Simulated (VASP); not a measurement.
# FeO, transport in the constant relaxation-time approximation: which settings are enough?

FeO, Fm-3m (no. 225), 2 atoms in the cell. PBEsol, Boltzmann transport, constant relaxation time; PAW potentials Fe, O (PBE set). VASP 6.6.1.

Wanted: conductivity at 300 K within 3 %; Seebeck coefficient at 300 K within 1.5 uV/K.

POSCAR:
```
FeO
1.0
    0.0000000000      2.1554000000      2.1554000000
    2.1554000000      0.0000000000      2.1554000000
    2.1554000000      2.1554000000      0.0000000000
Fe O
1 1
Direct
    0.0000000000      0.0000000000      0.0000000000
    0.5000000000      0.5000000000      0.5000000000
```

The series start from Dense mesh (KPOINTS_ELPH): 26x26x26; TRANSPORT_NEDOS and ELPH_FERMI_NEDOS together: 501; Mesh of the SCF: 15x15x15; Cutoff ENCUT (eV): 520; ELPH_NBANDS: 11 over half the electrons; ELPH_ISMEAR: -24; PREC: Accurate; KPAR: 4. Each series keeps the choices made before it, and each single choice may use up half of a tolerance.

## Dense mesh (KPOINTS_ELPH)

| Dense mesh (KPOINTS_ELPH) | Conductivity at 300 K, largest deviation against the largest value | Seebeck coefficient at 300 K, largest deviation (uV/K) | SCF iterations | Time (s) |
|---|---|---|---|---|
| 11x11x11 | 5.9 % | 7.6 | 18 | 24 |
| 15x15x15 | 12 % | 7.6 | 18 | 30 |
| 20x20x20 | 2.9 % | 3.4 | 18 | 43 |
| 26x26x26 | 2.6 % | 1.2 | 18 | 68 |
| 34x34x34 (reference) | 0 % | 0.0 | 18 | 116 |

## TRANSPORT_NEDOS and ELPH_FERMI_NEDOS together

| TRANSPORT_NEDOS and ELPH_FERMI_NEDOS together | Conductivity at 300 K, largest deviation against the largest value | Seebeck coefficient at 300 K, largest deviation (uV/K) | SCF iterations | Time (s) |
|---|---|---|---|---|
| 51 | 0.0029 % | 0.0 | 18 | 125 |
| 101 | 0.0029 % | 0.0 | 18 | 125 |
| 201 | 0.0029 % | 0.0 | 18 | 128 |
| 501 | 0 % | 0.0 | 18 | 116 |
| 1001 | 0 % | 0.0 | 18 | 125 |
| 2001 | 0 % | 0.0 | 18 | 134 |
| 5001 (reference) | 0 % | 0.0 | 18 | 130 |

## Mesh of the SCF

| Mesh of the SCF | Conductivity at 300 K, largest deviation against the largest value | Seebeck coefficient at 300 K, largest deviation (uV/K) | SCF iterations | Time (s) |
|---|---|---|---|---|
| 6x6x6 | 0.38 % | 0.2 | 19 | 118 |
| 8x8x8 | 0.08 % | 0.0 | 19 | 121 |
| 11x11x11 | 0.0086 % | 0.0 | 19 | 121 |
| 15x15x15 | 0.0029 % | 0.0 | 18 | 125 |
| 20x20x20 (reference) | 0 % | 0.0 | 19 | 150 |

## Cutoff ENCUT (eV)

| Cutoff ENCUT (eV) | Conductivity at 300 K, largest deviation against the largest value | Seebeck coefficient at 300 K, largest deviation (uV/K) | SCF iterations | Time (s) |
|---|---|---|---|---|
| 320 | 0.12 % | 0.2 | 18 | 52 |
| 400 | 0.072 % | 0.1 | 18 | 69 |
| 460 | 0.0057 % | 0.0 | 19 | 111 |
| 520 | 0.017 % | 0.0 | 19 | 118 |
| 640 (reference) | 0 % | 0.0 | 17 | 168 |

## ELPH_NBANDS

| ELPH_NBANDS | Conductivity at 300 K, largest deviation against the largest value | Seebeck coefficient at 300 K, largest deviation (uV/K) | SCF iterations | Time (s) |
|---|---|---|---|---|
| 5 over half the electrons | 0 % | 0.0 | 18 | 36 |
| 7 over half the electrons | 0 % | 0.0 | 18 | 41 |
| 11 over half the electrons | 0 % | 0.0 | 18 | 52 |
| 19 over half the electrons (reference) | 0 % | 0.0 | 18 | 67 |

## ELPH_ISMEAR

| ELPH_ISMEAR | Conductivity at 300 K, largest deviation against the largest value | Seebeck coefficient at 300 K, largest deviation (uV/K) | SCF iterations | Time (s) |
|---|---|---|---|---|
| -24 | 0 % | 0.0 | 18 | 36 |
| -14 | 0.0029 % | 0.0 | 18 | 39 |
| -15 | 0.0029 % | 0.0 | 18 | 39 |
| -1 | 0.21 % | 0.1 | 18 | 35 |
| 0 | 0.37 % | 0.2 | 18 | 36 |

## PREC

| PREC | Conductivity at 300 K, largest deviation against the largest value | Seebeck coefficient at 300 K, largest deviation (uV/K) | SCF iterations | Time (s) |
|---|---|---|---|---|
| Accurate | 0 % | 0.0 | 18 | 36 |
| Normal | 0.0057 % | 0.0 | 17 | 20 |

## KPAR

| KPAR | Conductivity at 300 K, largest deviation against the largest value | Seebeck coefficient at 300 K, largest deviation (uV/K) | SCF iterations | Time (s) |
|---|---|---|---|---|
| 4 | 0 % | 0.0 | 17 | 20 |
| 2 | 0 % | 0.0 | 17 | 20 |
| 1 | 0 % | 0.0 | 16 | 21 |

## Question

The rows run from the loosest to the tightest (no order: ELPH_ISMEAR, PREC, KPAR). For each series: choose the loosest value from which every tighter one stays within half of the tolerance; where there is no order, keep the first row unless others stay within half of the tolerance and take at least 30 % less time, and then take the fastest.

## Answer

- Dense mesh (KPOINTS_ELPH): 34x34x34, the tightest run, since the next looser one is off by more than half of the tolerance (convergence isn't shown beyond it)
- TRANSPORT_NEDOS and ELPH_FERMI_NEDOS together: 51
- Mesh of the SCF: 6x6x6
- Cutoff ENCUT (eV): 320
- ELPH_NBANDS: 5 over half the electrons
- ELPH_ISMEAR: -24
- PREC: Normal
- KPAR: 4

## All choices together

| Input | Conductivity at 300 K, largest deviation against the largest value | Seebeck coefficient at 300 K, largest deviation (uV/K) | Time (s) |
|---|---|---|---|
| defaults, no KPOINTS_ELPH (naive) | 33 % | 22.8 | 9.5 |
| chosen settings | 0.27 % | 0.0 | 20 |
| reference settings throughout | 0 % | 0.0 | 275 |

The chosen settings stay within the tolerance of the reference run, but the reference itself isn't shown to be converged in: Dense mesh (KPOINTS_ELPH).

Values of the reference run: Conductivity at 300 K: 3.49e6 S/m; Seebeck coefficient at 300 K: 7.353 uV/K.

## The input

INCAR:
```
SYSTEM = FeO
PREC     = Normal         ! precision mode
ENCUT    = 320            ! plane-wave cutoff, eV
EDIFF    = 1E-8           ! SCF threshold, eV
LREAL    = .FALSE.        ! projectors in reciprocal space
LASPH    = .TRUE.         ! aspherical terms in the spheres
LWAVE    = .FALSE.        ! write WAVECAR
LCHARG   = .FALSE.        ! write CHGCAR
ALGO     = Normal         ! electronic algorithm
NELM     = 100            ! most SCF steps
ISMEAR   = 1              ! smearing method
SIGMA    = 0.1            ! smearing width, eV
GGA      = PS             ! functional
ISPIN    = 2              ! spin polarisation
MAGMOM   = 3 0            ! initial moments
LMAXMIX  = 4              ! l up to which the mixer works
ELPH_MODE= TRANSPORT    
ELPH_SCATTERING_APPROX= CRTA         
TRANSPORT_RELAXATION_TIME= 1E-14        
ELPH_ISMEAR= -24          
ELPH_SELFEN_TEMPS= 100 200 300 400 500
ELPH_SELFEN_CARRIER_DEN= 0.0          
TRANSPORT_NEDOS= 51           
KPAR     = 4            
ELPH_FERMI_NEDOS= 51           
ELPH_NBANDS= 12            
```

KPOINTS:
```
Automatic mesh
0
Gamma
  6 6 6
  0 0 0
```

KPOINTS_ELPH:
```
Automatic mesh
0
Gamma
  34 34 34
  0 0 0
```

Commands:
```
cat potpaw_PBE.64/Fe/POTCAR potpaw_PBE.64/O/POTCAR > POTCAR
mpirun -np 4 vasp_std > vasp.out
```

Limits: Conductivity and heat conductivity scale with the typed relaxation time, here the same at all temperatures, so the change of scattering with temperature is missing; the cell was run ferromagnetic and without a Hubbard term; such compounds are often antiferromagnetic insulators.

The chosen input took VASP 6.6.1 20 s on 4 cores (AMD EPYC 7R13 (Zen 3)), a shared host.

## An input that fails: SERTA without the electron-phonon potential

VASP's message: Failed to open phelel_params.hdf5.  Please check if the file is present in the current path.

Changes against the starting input:
```
- ELPH_SCATTERING_APPROX = CRTA
+ ELPH_SCATTERING_APPROX = SERTA
```
